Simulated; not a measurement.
ZrSeS:

```
CELL_PARAMETERS angstrom
3.75002 0.00000 0.00000
-1.87501 3.24762 0.00000
0.00000 0.00000 6.23482
ATOMIC_POSITIONS crystal
Zr 0.00000 0.00000 0.01251
Se 0.66667 0.33333 0.75338
S 0.33333 0.66667 0.23411
```

The cell comes from a database or a generator and needn't be the stable form of this composition.

```yaml
Program: an electronic-structure code
Task: relaxation of cell and atoms
Functional: PBEsol
Dispersion: D3(BJ)-ATM
Potentials_or_basis: built-in PAW
Cutoff: "420 eV (not typed: the program's choice for these potentials)"
k_mesh: 8 × 8 × 5
Occupations: fermi-dirac, width 0.05 eV
Spin: no spin polarisation
```

At the start: volume 25.31 Å³/atom.

Task: Where does the relaxation end?

Result: It ends after 7 steps and the volume is 21.76 Å³/atom (-14.0 %); space group P3m1 (No. 156, to 0.05 Å).

Step by step:
| step | energy change (eV) | largest force (eV/Å) | volume (Å³) |
| --- | --- | --- | --- |
| 1 | 0.0000 | 0.1632 | 75.93 |
| 2 | -0.1037 | 0.1641 | 66.33 |
| 3 | -0.1409 | 0.1132 | 64.88 |
| 4 | -0.1441 | 0.0461 | 65.52 |
| 5 | -0.1445 | 0.0005 | 65.24 |
| 6 | -0.1445 | 0.0001 | 65.29 |
| 7 | -0.1436 | 0.0005 | 65.29 |

Final structure:
```
CELL_PARAMETERS angstrom
3.63152 0.00000 0.00000
-1.81576 3.14499 0.00000
0.00000 0.00000 5.71634
ATOMIC_POSITIONS crystal
Zr 0.00000 0.00000 0.01329
Se 0.66667 0.33333 0.72567
S 0.33333 0.66667 0.26104
```

Caveat: the plane-wave basis is chosen anew once the cell has moved, so the energies of steps on either side of that aren't comparable; the PAW data sets come from PBE, with cores solved anew for the run's functional, which leaves a small shift of forces and pressure.

Cost: the run behind this (3 atoms in its input) needed 27 s of wall time on 2 threads of Arm Neoverse V2, with a peak memory of 0.43 GiB. Command: `dft run input.yaml --threads 2 --pin off --max-ram 5632MiB --backend cpu --events-out ev --progress --plain --runs-dir out`. The host was shared, and the program was a development build.
